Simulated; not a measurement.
**NiO₂: frozen-core PAW against all-electron methods**

```
CELL_PARAMETERS angstrom
1.40213 0.80952 6.97429
-1.40213 0.80952 6.97429
0.00000 -1.61904 6.97429
ATOMIC_POSITIONS crystal
Ni 0.00000 0.00000 0.00000
O 0.62121 0.62121 0.62121
O 0.37879 0.37879 0.37879
```

Atom numbers follow the list: Ni1, O2, O3.

The conventional cell has a = 2.804 Å, b = 2.804 Å, c = 20.923 Å, α = 90.00°, β = 90.00°, γ = 120.00°. Around Ni (atom 1) lie 6 O at 1.88 Å. Around O (atom 2) lie 3 Ni at 1.88 Å.

The cell is the one relaxed in the Materials Project (mp-35925), not relaxed further here; entries there can be hypothetical.

Levels of theory: DFT, PBE, PAW with the program's default frozen-core files, scalar-relativistic; DFT, PBE, all-electron PAW with datasets made for the crystal, scalar-relativistic; DFT, PBE, all-electron LAPW, scalar-relativistic.

For PAW: a Γ-centred 11×11×11 k mesh, Fermi–Dirac smearing of 0.03 eV, cutoff 420 eV, no spin polarisation. The crystal-made all-electron datasets (AE datasets) take a cutoff of 520 eV at this cell. LAPW targets a basis error of 0.5 meV/atom. The runs share mesh, smearing and spin set-up. Plane-wave (PAW) pressures include the program's estimate of the Pulay term.

Stress and pressure are positive in compression.

Levels count from the top of the valence band.

| quantity | PAW | AE datasets | LAPW |
| --- | --- | --- | --- |
| pressure (GPa) | 0.86 | 0.86 | 0.86 |
| stress xx (GPa) | 1.39 | 1.41 | 1.41 |
| stress zz (GPa) | -0.21 | -0.22 | -0.23 |
| force on O2, z (eV/Å) | 0.029 | 0.031 | 0.031 |
| band gap (eV) | ? | 1.317 | 1.316 |
| highest filled level at S2 (eV) | ? | -0.578 | -0.579 |
| lowest empty level at S2 (eV) | 1.672 | 1.680 | 1.679 |
| highest filled level at F (eV) | -0.877 | -0.870 | -0.871 |
| lowest empty level at F (eV) | ? | 1.789 | 1.788 |
| highest filled level at H2 (eV) | -0.568 | -0.559 | -0.560 |
| lowest empty level at H2 (eV) | 1.668 | 1.676 | 1.675 |
| field gradient Vzz at Ni1 (10²¹ V/m²) | -2.19 | -2.42 | – |
| field gradient Vzz at O2 (10²¹ V/m²) | -3.43 | -3.41 | – |

(1) What belongs in the row "band gap (eV)", column "PAW"?

(2) Give the missing entry: row "highest filled level at S2 (eV)", column "PAW".

(3) Give the missing entry: row "lowest empty level at F (eV)", column "PAW".

## Answers

(1) 1.306.

(2) -0.588.

(3) 1.775.

Cost: 3 timed runs behind this (inputs of 3 atoms) took 37 s to 2.4 min of wall time each, on one thread (processor not recorded). Launch command: `dft run input.yaml --threads 1 --pin off --max-ram 4096MiB --backend cpu --events-out ev --progress --plain --runs-dir out`. The program was a development build.
